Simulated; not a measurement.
**CaAlSiH: where the heat goes in a short trajectory**

These are results of DFT PBE, scalar-relativistic, plane waves, PAW, not measurements. Cutoff 420 eV, shifted (0.5, 0.5, 0.5 steps) 2×2×2 k-points, Fermi–Dirac smearing of 0.039 eV. The mesh is coarse. No spin polarisation.

16 atoms start on the lattice sites below (V = 282.2 Å³, 1.01 times the source cell's; static pressure -0.63 GPa, largest force component 0.16 eV/Å) with velocities drawn for 450 K; constant energy, fixed cell, 106 steps of 0.5 fs.

```yaml
crystal:
  lattice:
    - [4.15705, 0.00000, -4.71383]
    - [4.15705, 0.00000, 4.71383]
    - [0.00000, -7.20021, 0.00000]
  atoms:
    - { symbol: Ca, position: [0.25004, 0.24996, 0.50000] }
    - { symbol: Ca, position: [0.00004, 0.99996, 0.00000] }
    - { symbol: Ca, position: [0.75004, 0.74996, 0.50000] }
    - { symbol: Ca, position: [0.50004, 0.49996, 0.00000] }
    - { symbol: Al, position: [0.27144, 0.72856, 0.33333] }
    - { symbol: Al, position: [0.02144, 0.47856, 0.83333] }
    - { symbol: Al, position: [0.77144, 0.22856, 0.33333] }
    - { symbol: Al, position: [0.52144, 0.97856, 0.83333] }
    - { symbol: Si, position: [0.96705, 0.53295, 0.16667] }
    - { symbol: Si, position: [0.71705, 0.28295, 0.66667] }
    - { symbol: Si, position: [0.46705, 0.03295, 0.16667] }
    - { symbol: Si, position: [0.21705, 0.78295, 0.66667] }
    - { symbol: H, position: [0.45811, 0.54189, 0.33333] }
    - { symbol: H, position: [0.20811, 0.29189, 0.83333] }
    - { symbol: H, position: [0.95811, 0.04189, 0.33333] }
    - { symbol: H, position: [0.70811, 0.79189, 0.83333] }
```

```
t (fs) T (K) kinetic energy (meV/atom) potential energy over the first frame (meV/atom) P with the kinetic part (GPa)
   0.0    450                       54.5                                               0.0                          -0.28
   3.5    402                       48.7                                               5.9                          -0.39
   7.0    319                       38.7                                              15.9                          -0.35
  10.5    272                       33.0                                              21.5                          -0.24
  14.0    277                       33.6                                              21.0                          -0.06
  17.5    278                       33.7                                              20.8                           0.21
  21.0    230                       27.8                                              26.7                           0.43
  24.5    212                       25.8                                              28.8                           0.32
  28.0    212                       25.6                                              28.9                           0.00
  31.5    181                       22.0                                              32.6                          -0.23
  35.0    172                       20.9                                              33.7                          -0.30
  38.5    196                       23.8                                              30.8                          -0.24
  42.0    217                       26.3                                              28.3                          -0.07
  45.5    199                       24.1                                              30.4                           0.20
  49.0    149                       18.0                                              36.5                           0.46
  52.5    117                       14.1                                              40.4                           0.56
```

T counts 3N − 3 degrees of freedom. Means over every step of the second half, not only the rows shown: T = 183 K, kinetic energy 22.1 meV/atom, potential energy 32.4 meV/atom, P = 0.03 GPa.

Question: Does the potential energy follow equipartition for harmonic vibrations?

Answer: In a harmonic crystal each vibration holds as much potential as kinetic energy on average, here 22.1 meV/atom. The run has 32.4, a ratio of 1.46. All modes start in phase at zero potential energy, and slow ones that pass their first turning point in this window can alone give an excess; anharmonic motion or disorder setting in would add to it. At constant energy a start from the lattice sites hands about half of the kinetic energy to the potential, so T should settle near 225 K. So short a run gives a rough mean.

Question: Split the rise of pressure into the kinetic part and the rest. Can a thermal Grüneisen parameter be estimated?

Answer: The program counts the kinetic part as N k_B T/V = 0.14 GPa. The pressure lies 0.66 GPa over the static one in all, so the forces add 0.52 GPa. For a harmonic mode with ω ∝ V^(−γ) and an amplitude that scales with the cell, the forces add (2γ − 2/3)U/V, which needs no equipartition; when U equals the kinetic energy K, this and the kinetic part 2K/(3V) sum to the Mie–Grüneisen γE_th/V. With U = N × 32.4 meV, γ = 1/3 + V ΔP_forces/(2U) = 1.22, for harmonic vibrations a mean over the modes weighted by their potential energy, for uniform scaling of the cell (in a layered or otherwise anisotropic crystal this differs from γ under hydrostatic pressure). Most solids fall between 1 and 3, and tetrahedral, framework and layered ones often lower; anharmonic motion and pressure swings in a cell of 16 atoms make this value uncertain by tenths or more. The mean pressure differs by 0.4 GPa between the two halves of this window, worth 0.7 in γ, so slow motion isn't averaged out and the value is a rough guess.

Cost: 1 run of about 3.4 core-minutes (earlier runs that led there not counted), on Intel Xeon 6975P-C (Granite Rapids) (shared hosts).